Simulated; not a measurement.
## CuBiSeO: experiment and calculation

**Measured values to compare with.**

“Influence of Bi substitution with rare-earth elements on the transport properties of BiCuSeO oxyselenides”, 2021, arxiv:2104.10509 reports, for a ceramic of CuBiSeO at 300 K: lattice constant a 3.9271 Å; lattice constant c 8.9278 Å.

The runs below are set against these values where they give the same quantity.

These are results of DFT PBE+U, scalar-relativistic, plane waves, PAW, not measurements.

Cutoff 420 eV; k points 10×10×4 on the computed 8-atom cell (Γ-centred); Gaussian smearing, width 0.02 eV; U_eff Cu 4.00 eV on the d shells (Löwdin-orthogonalised atomic orbitals); no spin polarisation.

Relaxed structure, symmetry kept:

```
Cu Bi Se O
1.0
     3.95745    0.00000    0.00000
     0.00000    3.95745    0.00000
     0.00000    0.00000    9.13123
Cu Bi Se O
2 2 2 2
Direct
  0.00000 0.00000 0.50000
  0.50000 0.50000 0.50000
  0.00000 0.50000 0.86120
  0.50000 0.00000 0.13880
  0.50000 0.00000 0.67499
  0.00000 0.50000 0.32501
  0.50000 0.50000 0.00000
  0.00000 0.00000 0.00000
```

```json
{
  "Space group": "P4/nmm (No. 129)",
  "Volume per atom": "17.88 Å³",
  "Kohn–Sham band gap": "0.63 eV, indirect from (0.000, 0.276, -0.500) to Z",
  "Löwdin character of the top 1 eV of the valence band": "Se 4p 57 %, Cu 3d 27 %",
  "Löwdin character of the lowest 1 eV of the conduction band": "Bi 6p 59 %, Se 4p 9 %, O 2s 7 %, unprojected 7 %",
  "Electron masses at the edge by Cartesian direction of the standard setting (m_e; degenerate bands sorted by energy; no spin-orbit coupling)": "x: 0.14; y: 0.14; z: 0.49",
  "Hole masses at the edge by Cartesian direction of the standard setting (m_e; degenerate bands sorted by energy; no spin-orbit coupling)": "x: 0.37; y: 3.4; z: 1.2",
  "Bulk modulus": "74 GPa",
  "Its pressure derivative": "4.9",
  "Bader charges (e)": "Cu (2 in the cell) 0.30, Bi (2 in the cell) 1.68, Se (2 in the cell) -0.80, O (2 in the cell) -1.17"
}
```

Spin-orbit coupling is left out, which matters for the bands of heavy elements.

A ferromagnetic start lost its moments in a first run, so spin was left out; other magnetic orders weren't tried.

A measured lattice constant a of CuBiSeO is 3.9271 Å (300 K; ceramic; the paper above); the calculated 3.957 Å misses it by +0.8 %. A measured lattice constant c of CuBiSeO is 8.9278 Å (300 K; ceramic; the paper above); the calculated 9.131 Å misses it by +2.3 %. The calculation is for 0 K without zero-point motion.

Cost: 11 runs of about 14 core-minutes in all, on AMD EPYC 9R45 (Zen 5) (shared hosts).